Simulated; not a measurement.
The system is NiTe2 (Melonite).

```xyz
3
Lattice="3.8610 0.0000 0.0000 -1.9305 3.3437 0.0000 0.0000 0.0000 5.2970" Properties=species:S:1:pos:R:3 pbc="T T T"
Te    1.9305    1.1146    3.9727
Te    0.0000    2.2291    1.3242
Ni    0.0000    0.0000    0.0000
```

```yaml
Program: an electronic-structure code
Task: single point
Functional: PBEsol
Potentials_or_basis: built-in PAW
Cutoff: "420 eV (not typed: the program's choice for these potentials)"
k_mesh: 8 × 8 × 5
Occupations: fermi-dirac, width 0.05 eV
Spin: collinear spin, ferromagnetic start
Starting_moments: "[0.0, 0.0, 1.0] μB"
```

On this cell: pressure -3.1 GPa; largest force 0.221 eV/Å; net moment 0.00 μB per cell; band gap on the k mesh none (metal or under the smearing width).

The same run follows on a disturbed copy (atoms moved at random, drawn with an rms of 0.05 Å):

```
Te Ni
1.0
     3.86100    0.00000    0.00000
    -1.93050    3.34372    0.00000
     0.00000    0.00000    5.29700
Te Ni
2 1
Direct
  0.67467 0.33846 0.75023
  0.32365 0.66880 0.25286
  0.98602 0.00587 0.99499
```

Q: What changes?

A: The energy (extrapolated to zero smearing) moves by +7.3 meV/atom; pressure -3.2 GPa; largest force 0.519 eV/Å; net moment 0.00 μB per cell; band gap on the k mesh none (metal or under the smearing width).

Forces in eV/Å, atoms in the order of the input:
```
Te  -0.307  0.049  0.111
Te  -0.124  0.034 -0.386
Ni   0.432 -0.084  0.275
```

Stress tensor (GPa, compression positive):
```
-2.96 -0.38  0.58
-0.38 -3.02 -0.06
 0.58 -0.06 -3.59
```

Caveats: the PAW data sets come from PBE, with cores solved anew for the run's functional, which leaves a small shift of forces and pressure; the starting moments weren't kept.

Cost: of two timed runs behind this (PBEsol single point; inputs of 3 atoms), the shorter took 5.6 s of wall time and the longer 35 s, on 2 threads of Intel Xeon Platinum 8488C (Sapphire Rapids). Launch command: `dft run input.yaml --threads 2 --pin off --max-ram 5632MiB --backend cpu --events-out ev --progress --plain --runs-dir out`. The hosts were shared, so the times are rough. The program was a development build.
